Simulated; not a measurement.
A series in volume per atom on CaCd

Periodic Kohn-Sham DFT of a crystal at fixed atoms; pressure and stress are positive in compression; the energy is the free energy less that of spherical unpolarised free atoms; site moments are those in the method's own spheres, positive along +z. The results are calculated, by an electronic-structure code.

Cell of the first row (space group Pm-3m, No. 221):
```
CaCd
1.0
      3.7578     0.0000     0.0000
      0.0000     3.7578     0.0000
      0.0000     0.0000     3.7578
Ca Cd
1 1
Direct
  0.00000 0.00000 0.00000
  0.50000 0.50000 0.50000
```

Settings of every row: method all-electron LAPW; functional PBEsol; relativity scalar; k mesh 10x10x10; filling fermi-dirac; smearing width 0.05 eV; basis error target 0.5 meV/atom; nucleus gaussian.

Atom start moment: 0 on all atoms.

Limits: the cell comes from a prototype or a list of computed structures and needn't be the stable phase.

```csv
row,volume per atom (Å³),pressure (GPa),energy less free atoms (eV/atom)
1,26.532,0.368,-2.0154
2,27.084,-0.376,-2.0153
3,27.637,-1.038,-2.0129
4,28.19,-1.625,-2.0082
5,28.743,?,?
```

Question: what pressure and energy less free atoms should row 5 give?

Worked fit of pressure. Take u = (V_r/V)^(2/3) − 1 with V_r = 27.361 Å³ an atom, which is twice the finite (Eulerian) strain; such expansions in the strain, on which the Birch-Murnaghan equation of state is built, carry the rest volume and the bulk modulus. The shown rows have u = 0.02072, 0.00681, -0.00667, -0.0197. Least squares give pressure = −0.7176 + 49.142 × u + 156.6 × u² GPa; a straight line predicts inner rows, each left out in turn, worse (root mean square 0.041 against 0.00081 GPa). All shown rows lie on it to the printed digit. The pressure vanishes at u = 0.0140, or V = 26.8 Å³ an atom, and there the bulk modulus at fixed shape and fractions is B = −V dP/dV = (2/3)(1 + u) dP/du = 36.2 GPa. The withheld row has u = -0.03232, so the fit gives −0.7176 + 49.142 × (-0.03232) + 156.6 × (-0.03232)² = -2.142 GPa.

The calculation gave -2.149 GPa. The fit lies 0.007 GPa (0.28 % of the column's range) above it; its largest miss of a shown row is 0.000 GPa. This row lies beyond the range of the fit.

Worked fit of energy less free atoms. Take u = (V_r/V)^(2/3) − 1 with V_r = 27.361 Å³ an atom, which is twice the finite (Eulerian) strain; such expansions in the strain, on which the Birch-Murnaghan equation of state is built, carry the rest volume and the bulk modulus. The shown rows have u = 0.02072, 0.00681, -0.00667, -0.0197. Least squares give energy less free atoms = −2.01438 − 0.1842 × u + 6.551 × u² eV/atom; a straight line predicts inner rows, each left out in turn, worse (root mean square 0.0017 against 7.9e-05 eV/atom). All shown rows lie on it to the printed digit. Its lowest point lies at u = 0.0141, or V = 26.79 Å³ an atom, and the curvature there gives the bulk modulus at fixed shape and fractions, B = (4/9)(1 + u)² E″(u)/V = 35.8 GPa. The withheld row has u = -0.03232, so the fit gives −2.01438 − 0.1842 × (-0.03232) + 6.551 × (-0.03232)² = -2.0016 eV/atom.

The calculation gave -2.0017 eV/atom. The fit lies 0.0001 eV/atom (0.73 % of the column's range) above it, one unit of the last digit. This row lies beyond the range of the fit.

Run times: 5 timed runs behind this (inputs of 2 atoms) took 9.6 to 15 s of wall time each (median 9.6 s), on one thread (processor not recorded). The program was a development build.
